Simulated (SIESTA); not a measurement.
The system is TiRh.

```
Rh Ti
1.0
     3.11520    0.00000    0.00000
     0.00000    3.11520    0.00000
     0.00000    0.00000    3.11520
Rh Ti
1 1
Direct
  0.00000 0.00000 0.00000
  0.50000 0.50000 0.50000
```

The cell comes from a database or a generator and needn't be the stable form of this composition.

- Program: SIESTA 5.4.2
- Task: single point
- Functional: PBE
- Potentials or basis: PseudoDojo 0.4 standard (PBE files)
- Basis: DZP (energy shift 0.002 Ry)
- Grid cutoff: 800 Ry
- Energy shift: 0.002 Ry
- k mesh: 9 × 9 × 9
- Occupations: fermi-dirac, width 0.05 eV
- Spin: no spin polarisation

On this cell: pressure -0.4 GPa; largest force zero by symmetry; band gap on the k mesh none (metal or under the smearing width).

The same run follows on a disturbed copy (atoms moved at random, drawn with an rms of 0.05 Å):

```xyz
2
Lattice="3.1152 0.0000 0.0000 0.0000 3.1152 0.0000 0.0000 0.0000 3.1152" Properties=species:S:1:pos:R:3 pbc="T T T"
Rh   -0.0292    0.0282    0.0481
Ti    1.5810    1.5495    1.5142
```

What changes?

The energy (extrapolated to zero smearing) moves by +14.1 meV/atom; pressure 0.3 GPa; largest force 0.511 eV/Å; band gap on the k mesh none (metal or under the smearing width).

Forces in eV/Å, atoms in the order of the input:
```
Rh   0.242 -0.168 -0.417
Ti  -0.242  0.168  0.416
```

Stress tensor (GPa, compression positive):
```
 0.48 -0.09 -0.22
-0.09  0.63  0.15
-0.22  0.15 -0.08
```

Caveats: semicore shells carry a single zeta, which can move pressures by several GPa and volumes by a few percent; the basis of atomic orbitals isn't converged, which shifts pressures, moduli and gaps.

Run times: of two timed runs behind this (PBE single point; inputs of 2 atoms), the shorter needed 1.8 min of wall time and the longer 1.9 min, on one thread of Arm Neoverse V1. Launch command: `siesta TiRh.fdf > TiRh.out 2>&1`. The hosts were shared with other jobs, which can slow a run.
